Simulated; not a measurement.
Crystal: Cr.

```xyz
1
Lattice="-1.4844 1.4844 1.4844 1.4844 -1.4844 1.4844 1.4844 1.4844 -1.4844" Properties=species:S:1:pos:R:3 pbc="T T T"
Cr    0.0000    0.0000    0.0000
```

Base run:

- Program: an electronic-structure code
- Functional: PBEsol
- Potentials or basis: built-in PAW
- Cutoff: 420 eV (not typed: the program's choice for these potentials)
- k mesh: 10 × 10 × 10
- Occupations: fermi-dirac, width 0.05 eV
- Spin: collinear spin, ferromagnetic start
- Starting moments: [3.8] μB
- Fixed moment: 3.8 μB

Its results: pressure 40.3 GPa; site moments Cr +3.29 μB.

Problem. After a change of settings the same cell gave: pressure 66.3 GPa; site moments Cr +3.81 μB. Which change was it?
A. fixed moment from 3.8 μB to 3 μB; moments at the start from [3.8] to [3.0]
B. fixed moment from 3.8 μB to 4.5 μB; moments at the start from [3.8] to [4.5]
C. fixed moment from 3.8 μB to 1.5 μB; moments at the start from [3.8] to [1.5]
D. fixed moment from 3.8 μB to 2.2 μB; moments at the start from [3.8] to [2.2]

Solution. B.

Caveats: the pressure on the cell as given is tens of GPa; the total moment is fixed, so each spin has its own Fermi level; the PAW data sets come from PBE, with cores solved anew for the run's functional, which leaves a small shift of forces and pressure; the thresholds are loose for stress.

Time and hardware: 7 timed runs behind this (PBEsol single point) took 0.64 to 0.83 s of wall time each (median 0.72 s), on 2 threads of Arm Neoverse V2. Launch command: `dft run input.yaml --threads 2 --pin off --max-ram 5632MiB --backend cpu --events-out ev --progress --plain --runs-dir out`. The hosts were shared with other jobs. The program was a development build.
